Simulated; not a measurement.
**MnSe**

Method: PBE, scalar-relativistic; collinear spin; PAW, 420 eV, 10×10×5 k-mesh, Gaussian smearing of 0.05 eV; PAW files: the program's generated set soft_2.

```cif
data_structure
_symmetry_space_group_name_H-M 'P 1'
_symmetry_Int_Tables_number 1
_cell_length_a 3.8236
_cell_length_b 3.8236
_cell_length_c 7.6203
_cell_angle_alpha 59.883
_cell_angle_beta 59.883
_cell_angle_gamma 60.000
_cell_volume 78.64
loop_
_atom_site_label
_atom_site_type_symbol
_atom_site_fract_x
_atom_site_fract_y
_atom_site_fract_z
_atom_site_occupancy
Mn1 Mn 0.00000 0.00000 0.00000 1
Se1 Se 0.50000 0.50000 0.25000 1
Mn2 Mn 0.00000 0.00000 0.50000 1
Se2 Se 0.50000 0.50000 0.75000 1
```

The chain of runs began from a cell as deposited in COD, expanded in volume. Of that entry: the entry's cell lengths or inner coordinates differ somewhat from later room-temperature determinations.

Magnetic state: antiferromagnetic, site spin moments Mn 4.16, -4.16 μB.

The cell above was scaled in volume, and shape and atoms were relaxed at each volume within its symmetry. Energies are counted from the cell above.

The cell is relaxed to zero pressure at this level.

```json
{"V (Å³/atom)": "18.579", "ΔE (meV/atom)": "13.62", "P from the stress (GPa)": "4.23"}
{"V (Å³/atom)": "18.873", "ΔE (meV/atom)": "7.02", "P from the stress (GPa)": "2.96"}
{"V (Å³/atom)": "19.267", "ΔE (meV/atom)": "1.69", "P from the stress (GPa)": "1.41"}
{"V (Å³/atom)": "19.660", "ΔE (meV/atom)": "0.00", "P from the stress (GPa)": "0.00"}
{"V (Å³/atom)": "20.053", "ΔE (meV/atom)": "1.60", "P from the stress (GPa)": "-1.28"}
{"V (Å³/atom)": "20.446", "ΔE (meV/atom)": "6.18", "P from the stress (GPa)": "-2.44"}
{"V (Å³/atom)": "21.036", "ΔE (meV/atom)": "18.04", "P from the stress (GPa)": "-3.97"}
{"V (Å³/atom)": "21.626", "ΔE (meV/atom)": "35.14", "P from the stress (GPa)": "-5.29"}
```

Task: Do the energies and the pressures agree? Compare −ΔE/ΔV between neighbouring points (1 meV/Å³ = 0.1602 GPa) with the mean of their pressures.

Result: 
| interval (Å³/atom) | −ΔE/ΔV (GPa) | mean P (GPa) |
| --- | --- | --- |
| 18.58 to 18.87 | 3.6 | 3.6 |
| 18.87 to 19.27 | 2.2 | 2.2 |
| 19.27 to 19.66 | 0.7 | 0.7 |
| 19.66 to 20.05 | -0.7 | -0.6 |
| 20.05 to 20.45 | -1.9 | -1.9 |
| 20.45 to 21.04 | -3.2 | -3.2 |
| 21.04 to 21.63 | -4.6 | -4.6 |
They differ by 0.02 GPa at most.

Task: What do the two routes give for V0, B0 and B0′?

Result: A third-order Birch–Murnaghan fit of the energies: V0 = 19.66 Å³/atom, B0 = 67 GPa, B0′ = 4.0. A polynomial of P in ln V, with B = −dP/d ln V at P = 0: V0 = 19.66 Å³/atom, B0 = 67 GPa, B0′ = 3.9.

The largest spin moment goes from 4.07 to 4.29 μB along the curve.

B0·V0 = 67.0 GPa × 19.66 Å³ = 8.22 eV/atom sets the scale: near the minimum ΔE ≈ ½ B0 V0 x², with x = V/V0 − 1, and a pressure of 0.7 GPa squeezes the volume by about 1 %. At the ends of the curve: x = −5.5 % predicts 12.4 meV/atom and the run gives 13.6; x = +10.0 % predicts 41.2 meV/atom and the run gives 35.1. Compression costs more and expansion less than the parabola says, since the crystal stiffens as it shrinks; B0′ measures that.

The site moments grow with the volume, as the open shell mixes less with its neighbours.

The run wasn't fully tested for a lower electronic state. Site moments are of spin, integrated over atomic spheres.

The relaxed cell is slightly distorted rock salt with ferromagnetic (111) planes stacked antiparallel. In this order the Mn-Se-Mn bridges that are nearly straight link opposite spins, as expected for superexchange between half-filled d shells. Antiparallel Mn neighbours in adjacent planes also sit slightly closer than parallel ones within a plane, which suggests exchange striction.

The moment of 4.16 μB fits high-spin Mn(II), reduced from the ionic d⁵ value mainly by covalency with Se 4p. It changes only modestly along the curve, so the compression branch shows no sign of spin collapse, and the equation of state describes a single high-spin branch.

The equilibrium volume of 19.66 Å³/atom is smaller than the known volume of rock-salt MnSe, although PBE more often overestimates volumes. The likely cause is that PBE leaves the Mn 3d states too delocalised, which overstates d-p mixing and shortens the bonds. With only one spin arrangement and one structure type computed, neither the magnetic ground state nor the preference over tetrahedral polymorphs is established.

Timing: 8 of the runs behind this (inputs of 4 atoms) took 13 to 51 s of wall time each (median 14 s), on 4 threads of Arm Neoverse V2. Launch command: `dft run input.yaml --threads 4 --pin off --max-ram 7168MiB --backend cpu --events-out ev --progress --plain --runs-dir out`. The hosts were shared, so the times are rough. The program was a development build.
